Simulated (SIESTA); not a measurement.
Crystal: YSb.

```xyz
2
Lattice="0.0000 3.0950 3.0950 3.0950 0.0000 3.0950 3.0950 3.0950 0.0000" Properties=species:S:1:pos:R:3 pbc="T T T"
Sb    0.0000    0.0000    0.0000
Y     3.0950    3.0950    3.0950
```

Base run:

```yaml
Program: SIESTA 5.4.2
Functional: BLYP
Potentials_or_basis: PseudoDojo 0.4 standard (PBE files)
Basis: DZP (energy shift 0.003 Ry; two zetas on semicore shells)
Grid_cutoff: 800 Ry
Energy_shift: 0.003 Ry
k_mesh: 8 × 8 × 8
Occupations: fermi-dirac, width 0.05 eV
Spin: no spin polarisation
```

Its results: band gap on the k mesh none (metal or under the smearing width); pressure 3.4 GPa.

The run is repeated on the same cell with these changes: functional from BLYP to vdW-DF-cx. What comes out?

Band gap on the k mesh none (metal or under the smearing width); pressure -1.6 GPa.

Caveats: the potentials were made for another functional, which shifts forces and pressure; spin-orbit coupling is left out, which moves the levels of the heavy elements; the basis of atomic orbitals isn't converged, which shifts pressures, moduli and gaps.

Wall time of the runs with 2 atoms in the input: BLYP band structure, 67 s; vdW-DF-cx band structure, 1.7 min. They ran on one thread of Arm Neoverse V1. Launch command of the longer: `siesta < YSb.fdf > YSb.out 2>&1`. Each time covers all that its run computed. The hosts were shared, so the times are rough.
